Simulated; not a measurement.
ZnSe: computed properties

The calculation used DFT PBE, scalar-relativistic, plane waves, PAW.

Cutoff 420 eV; k points 9×9×4 on the computed 4-atom cell (Γ-centred); Gaussian smearing, width 0.02 eV; no spin polarisation.

The structure is relaxed at this level of theory with its symmetry kept. This wurtzite form isn't the usual stable structure of the compound.

```cif
data_structure
_symmetry_space_group_name_H-M 'P 1'
_symmetry_Int_Tables_number 1
_cell_length_a 4.0483
_cell_length_b 4.0483
_cell_length_c 6.6456
_cell_angle_alpha 90.000
_cell_angle_beta 90.000
_cell_angle_gamma 120.000
_cell_volume 94.32
loop_
_atom_site_label
_atom_site_type_symbol
_atom_site_fract_x
_atom_site_fract_y
_atom_site_fract_z
_atom_site_occupancy
Zn1 Zn 0.33333 0.66667 0.00533 1
Zn2 Zn 0.66667 0.33333 0.50533 1
Se1 Se 0.33333 0.66667 0.37967 1
Se2 Se 0.66667 0.33333 0.87967 1
```

| Property | Result |
| --- | --- |
| Space group | P6_3mc (No. 186) |
| Volume per atom | 23.58 Å³ |
| Formation energy from the elements' standard states (uncorrected) | -0.709 eV/atom |
| Kohn–Sham band gap | 1.19 eV, direct at Γ |
| Löwdin character of the top 1 eV of the valence band | Se 4p 90 % |
| Löwdin character of the lowest 1 eV of the conduction band | Zn 4s 57 %, Se 4s 21 %, Se 4p 21 % |
| Electron masses at the edge by Cartesian direction of the standard setting (m_e; degenerate bands sorted by energy; no spin-orbit coupling) | x: 0.097; y: 0.097; z: 0.088 |
| Hole masses at the edge by Cartesian direction of the standard setting (m_e; degenerate bands sorted by energy; no spin-orbit coupling) | x: 1.5, 0.098; y: 1.5, 0.098; z: 1.4, 1.4 |
| Bulk modulus | 56 GPa |
| Its pressure derivative | 4.5 |
| Electronic dielectric constant xx, yy, zz of the standard setting (independent particles) | 7.6, 7.6, 7.7 |
| Bader charges (e) | Zn (2 in the cell) 0.75, Se (2 in the cell) -0.75 |

An odd mesh misses points on the zone edge, so a gap read on it can be too wide.

Cost: 12 runs of about 11 core-minutes in all, on Intel Xeon Platinum 8259CL (Skylake/Cascade Lake) (shared hosts).